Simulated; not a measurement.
Here is a calculation.

input.yaml

```yaml
crystal:
  lattice:
    - [4.0473293151, 0.0, 0.0]
    - [-2.0236646576, 3.5050900044, 0.0]
    - [0.0, 0.0, 18.05206491]
  atoms:
    - { symbol: In, position: [0.3333333333, 0.6666666667, 0.07739049] }
    - { symbol: In, position: [0.3333333333, 0.6666666667, 0.92260951] }
    - { symbol: In, position: [0.0, 0.0, 0.42260632] }
    - { symbol: In, position: [0.0, 0.0, 0.57739368] }
    - { symbol: Se, position: [0.3333333333, 0.6666666667, 0.35298428] }
    - { symbol: Se, position: [0.3333333333, 0.6666666667, 0.64701572] }
    - { symbol: Se, position: [0.6666666667, 0.3333333333, 0.14699993] }
    - { symbol: Se, position: [0.6666666667, 0.3333333333, 0.85300007] }
hamiltonian:
  xc: pbe
  pseudopotentials: { kind: paw }
kpoints:
  mp_grid: { grid: [6, 6, 2] }
scf:
  occupations: { method: fermi_dirac, width: 0.05 }
output:
  forces: true
  stress: true
  eigenvalues: true
relax:
  f_tol: 0.01
  max_steps: 40
  cell: { stress_tol: 0.05, p_target: 30.0 }
```

Potentials or basis: built-in PAW.

Command:

```sh
$ dft run input.yaml --threads 4 --pin off --max-ram 11264MiB --backend cpu --events-out ev --progress --plain --runs-dir out
```

(1) Predict the relaxed cell.

(2) Predict the relaxed volume.

(3) Predict the space group after relaxing (to 0.05 Å).

(4) Estimate the band gap on the k mesh.

Results:

(1) a = 3.527 Å, b = 3.527 Å, c = 15.181 Å, α = 90.00°, β = 90.00°, γ = 120.00°.

(2) 20.44 Å³/atom.

(3) P-6m2 (No. 187).

(4) none (metal or under the smearing width).

Caveat: the volume moved by over 15 %; this functional lacks dispersion, which binds the layers, so the pressure and a relaxed spacing across them are unreliable.

Cost: a run of the PBE cell relaxation behind this (8 atoms in its input) took 1.7 min of wall time on 4 threads of Arm Neoverse N1, with a peak memory of 0.85 GiB. The host was shared, and the program was a development build.
